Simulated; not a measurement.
Theory: DFT PBE, scalar-relativistic, plane waves, PAW. Settings: cutoff 420 eV, Γ-centred meshes spaced at most about 0.3 Å⁻¹, and about 0.25 Å⁻¹ or finer for metals (2π included), Gaussian smearing. No spin polarisation.

Each guess is relaxed in cell and atoms at zero pressure, on a coarse mesh first where it starts far from rest and then on a converged one. The steps can't lower the symmetry of the start, but it can rise. Energies are static (0 K, no zero-point motion).

This guess for BiBr3 isn't its lowest structure:

```
Bi Br
1.0
     5.02963    0.00000    0.00000
    -2.51482    4.35579    0.00000
     0.00000    0.00000    7.52976
Bi Br
1 3
Direct
  0.00000 0.00000 0.50000
  0.50000 0.00000 0.50000
  0.00000 0.50000 0.50000
  0.50000 0.50000 0.50000
```

Question: What does it relax into?

Answer: P6/mmm at 41.2 Å³/atom → P6/mmm at 31.9 Å³/atom. Conventional cell: a = 6.278 Å, c = 3.735 Å. Bi has 6 Br at 3.14 Å and 2 Bi at 3.73 Å; around Br lie 4 Br at 3.14 Å, 2 Bi at 3.14 Å and 2 Br at 3.73 Å.

```cif
data_structure
_symmetry_space_group_name_H-M 'P 1'
_symmetry_Int_Tables_number 1
_cell_length_a 6.2782
_cell_length_b 6.2782
_cell_length_c 3.7350
_cell_angle_alpha 90.000
_cell_angle_beta 90.000
_cell_angle_gamma 120.000
_cell_volume 127.50
loop_
_atom_site_label
_atom_site_type_symbol
_atom_site_fract_x
_atom_site_fract_y
_atom_site_fract_z
_atom_site_occupancy
Bi1 Bi 0.00000 0.00000 0.50000 1
Br1 Br 0.50000 0.00000 0.50000 1
Br2 Br 0.00000 0.50000 0.50000 1
Br3 Br 0.50000 0.50000 0.50000 1
```

Question: How far does this end lie above the lowest form of BiBr3 relaxed in the same way, and what is that form?

Answer: It lies 0.80 eV/atom above the lowest of the 8 forms computed, a structure that the Crystallography Open Database (COD) lists. Space group C2/m (No. 12), monoclinic, a = 7.396 Å, b = 12.829 Å, c = 7.700 Å, β = 108.3°. Around Bi lie 6 Br at 2.91 Å; Br on a site of symmetry m is surrounded by 2 Bi at 2.91 Å; around Br on a site of symmetry 1 lie 2 Bi at 2.91 Å. That form has 43.4 Å³/atom and a gap of 2.89 eV on its mesh; the guess's end has none. Counting Br atoms around Bi (those within 1.25 times the shortest such distance or 1.15 times the sum of covalent radii, 1.27 where that leaves under three), the guess's end and the lowest form both have Bi 6.

No dispersion correction is applied, so the spacing and binding between layers, chains or molecules are poorly described (C2/m), and this can change margins and order among such cells. Spin–orbit coupling, which can matter for Bi, is left out. Kohn–Sham gaps at this level usually fall short of measured ones. The missing spin–orbit coupling can work the other way here. The zero gap of P6/mmm may come from the functional, which often closes small gaps. Some types were kept out of the candidates beforehand, so the set may lack a known form.
